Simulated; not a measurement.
**YF3 with Cl replacing F: Gradients around a point defect**

Defect: Cl replacing F, neutral cell, 32 atoms; a supercell of YF3 (space group Pnma) built from a Materials Project structure (computed, not necessarily an observed phase), with the ions relaxed around the defect (PBE).

Space group Cm (No. 8); a = 8.7108, b = 13.7124, c = 7.7316 Å, β = 124.29°.

```csv
site,Wyckoff,site symmetry,x,y,z
Y1,4b,1,0.2779,0.2489,0.3686
Y3,2a,m,0.3871,0.5000,0.1181
Y4,2a,m,0.9063,0.5000,0.1251
Y5,4b,1,0.3445,0.2469,0.8702
Y7,2a,m,0.4605,0.5000,0.6438
Y8,2a,m,0.9977,0.5000,0.6282
F9,4b,1,0.2274,0.0953,0.8446
F10,4b,1,0.2403,0.5948,0.8294
F11,4b,1,0.4121,0.1575,0.6721
F12,4b,1,0.8963,0.1579,0.6643
F13,4b,1,0.3362,0.4068,0.3288
F14,4b,1,0.8573,0.4052,0.3324
F15,4b,1,0.0165,0.3434,0.1643
F16,4b,1,0.5139,0.3434,0.1630
Cl,2a,m,0.1635,0.0000,0.4956
F18,2a,m,0.1546,0.5000,0.4724
F19,4b,1,0.1811,0.7485,0.0235
F21,2a,m,0.0663,0.5000,0.9651
F22,2a,m,0.0671,0.0000,0.9854
F23,4b,1,0.0950,0.2466,0.5219
```

One atom of each set is listed; the run and its k-mesh use a cell of 32 atoms with edges of 8.12, 7.73, 9.37 Å.

Method: Kohn–Sham DFT, PBE, plane waves and PAW, scalar-relativistic, 420 eV cutoff, Γ-centred 3×3×3 k-points, Fermi–Dirac smearing 0.01 eV.

C_Q = eQV_zz/h, which is 24.18 MHz for Q = 1 b and V_zz = 10²¹ V/m²; η = (V_xx − V_yy)/V_zz.

Moments used: Q(35Cl) = -81.12 mb. A dash for C_Q marks nuclei without such a moment.

The last gradient column comes from a run on the pure host: its own cell of 16 atoms at the same lattice, PBE, 4×4×6 k-points, ions relaxed with PBE. Small differences can come from the two k-meshes. Its pressure is 4 GPa.

(1) What gradients do the nuclei at and around the defect feel?

Results:

(1) The run is not spin-polarised.

```tsv
site	atoms alike	distance (Å)	to the next image (Å)	V_zz (10²¹ V/m²)	η	C_Q (MHz)	V_zz (η) in the pure host
Cl	1	0.00	7.73	-7.39	0.38	14.5	F -5.61 (0.40)
Y8	1	2.48	5.90	-5.47	0.09	–	6.60 (0.46)
Y3	1	2.53	5.36	-5.25	0.36	–	6.60 (0.46)
Y7	1	2.59	5.78	5.12	0.51	–	6.60 (0.46)
F13	2	2.70	5.91	-5.61	0.42	–	-5.25 (0.49)
F9	2	2.76	5.52	-5.53	0.56	–	-5.25 (0.49)
F11	2	2.81	5.66	-5.52	0.43	–	-5.25 (0.49)
F14	2	2.92	5.84	-5.56	0.57	–	-5.25 (0.49)
F16	2	3.02	6.35	-5.28	0.57	–	-5.25 (0.49)
F21	1	3.34	4.45	-5.48	0.67	–	-5.61 (0.40)
F23	2	3.46	5.04	-5.44	0.43	–	-5.61 (0.40)
F22	1	3.54	4.32	-5.68	0.40	–	-5.61 (0.40)
Y5	2	4.15	5.29	6.65	0.60	–	6.60 (0.46)
F19	2	5.03	5.09	-5.57	0.44	–	-5.61 (0.40)
```

The nearest sites are listed, then the nearest (where missing) and the farthest of each element: 14 of 20 sites, with |V_zz| up to 8.13 on the others.

Against the pure host, among the host's own atoms, the gradient tensor moves most on Y8 at 2.48 Å, by 5.85 along its most changed direction (V_zz from 6.60 to -5.47, now along another axis); on F19, the farthest listed (5.03 Å), it moves by 0.18. On Y8 and Y3 the largest value lies along another axis than in the host, so the two V_zz can't be compared directly.

The impurity has 3 Y at 2.48–2.59 Å.

The defect repeats with the cell of 32 atoms, so it feels its images. F19 lies about as near to a second image as to the first, so V_zz and η there (zeros too) aren't those beside a lone defect. The relaxation keeps the site symmetry m of the start, so the impurity can move only within its mirror plane; a start off the site could end lower. Without spin–orbit coupling (the program notes it for Y) the gradients can shift by some per cent, and by up to a factor of two, as the program warns. The cell keeps the host's lattice, and with the defect in it the PBE pressure is 8 GPa.

Time and hardware: of two timed runs behind this (inputs of 16 to 32 atoms), the shorter took 37 s of wall time and the longer 2.8 min, on 1 to 4 threads of Arm Neoverse N1 or Intel Xeon 6975P-C (Granite Rapids). Launch command of the longer: `dft run input.yaml --threads 1 --pin off --max-ram 3072MiB --backend cpu --events-out ev --progress --plain --runs-dir out`. The machines were shared, so the times are rough. The program was a development build.
